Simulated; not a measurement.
The system is YVO4.

```
CELL_PARAMETERS angstrom
-3.55000 3.55000 3.13500
3.55000 -3.55000 3.13500
3.55000 3.55000 -3.13500
ATOMIC_POSITIONS crystal
Y 0.75000 0.25000 0.50000
Y 0.00000 0.00000 0.00000
V 0.25000 0.75000 0.50000
V 0.50000 0.50000 0.00000
O 0.65000 0.84000 0.19000
O 0.59000 0.90000 0.69000
O 0.65000 0.46000 0.81000
O 0.21000 0.90000 0.31000
O 0.10000 0.79000 0.69000
O 0.16000 0.35000 0.81000
O 0.10000 0.41000 0.31000
O 0.54000 0.35000 0.19000
```

```yaml
Program: an electronic-structure code
Task: relaxation of cell and atoms
Functional: PBEsol
Potentials_or_basis: built-in PAW
Cutoff: "420 eV (not typed: the program's choice for these potentials)"
k_mesh: 6 × 6 × 6
Occupations: fermi-dirac, width 0.05 eV
Spin: collinear spin, ferromagnetic start
Starting_moments: "[0.0, 0.0, 2.0, 2.0, 0.0, 0.0, 0.0, 0.0, 0.0, 0.0, 0.0, 0.0] μB"
```

At the start: volume 13.17 Å³/atom.

Question: Where does the relaxation end?

Answer: It ends after 9 steps and the volume is 13.13 Å³/atom (-0.3 %); space group I4_1/amd (No. 141, to 0.05 Å); moment 0.00 μB per cell.

Step by step:
```csv
step,energy change (eV),largest force (eV/Å),volume (Å³)
1,0.0000,3.3590,158.04
2,-0.8710,0.7582,149.75
3,-1.2983,0.2481,155.57
4,-1.3285,0.1768,157.01
5,-1.3340,0.0305,157.63
6,-1.3340,0.0010,157.64
7,-1.3328,0.0011,157.64
8,-1.3330,0.0005,157.61
9,-1.3329,0.0005,157.61
```

Final structure:
```yaml
crystal:
  lattice:
    - [-3.55404, 3.55404, 3.11954]
    - [3.55404, -3.55404, 3.11954]
    - [3.55404, 3.55404, -3.11954]
  atoms:
    - { symbol: Y, position: [0.75000, 0.25000, 0.50000] }
    - { symbol: Y, position: [0.00000, 0.00000, 0.00000] }
    - { symbol: V, position: [0.25000, 0.75000, 0.50000] }
    - { symbol: V, position: [0.50000, 0.50000, 0.00000] }
    - { symbol: O, position: [0.67481, 0.85944, 0.18462] }
    - { symbol: O, position: [0.60944, 0.92481, 0.68462] }
    - { symbol: O, position: [0.67481, 0.49019, 0.81538] }
    - { symbol: O, position: [0.24019, 0.92481, 0.31538] }
    - { symbol: O, position: [0.07519, 0.75981, 0.68462] }
    - { symbol: O, position: [0.14056, 0.32519, 0.81538] }
    - { symbol: O, position: [0.07519, 0.39056, 0.31538] }
    - { symbol: O, position: [0.50981, 0.32519, 0.18462] }
```

Caveat: the plane-wave basis is chosen anew once the cell has moved, so the energies of steps on either side of that aren't comparable; the pressure holds a Pulay correction of +0.6 GPa for the finite cutoff; the PAW data sets come from PBE, with cores solved anew for the run's functional, which leaves a small shift of forces and pressure; the starting moments weren't kept.

The PBEsol cell relaxation behind this (12 atoms in its input) took 98 s of wall time on 4 threads of Intel Xeon Platinum 8375C (Ice Lake), with a peak memory of 0.95 GiB. Launch command: `dft run input.yaml --threads 4 --pin off --max-ram 11264MiB --backend cpu --events-out ev --progress --plain --runs-dir out`. The host was shared, and the program was a development build.
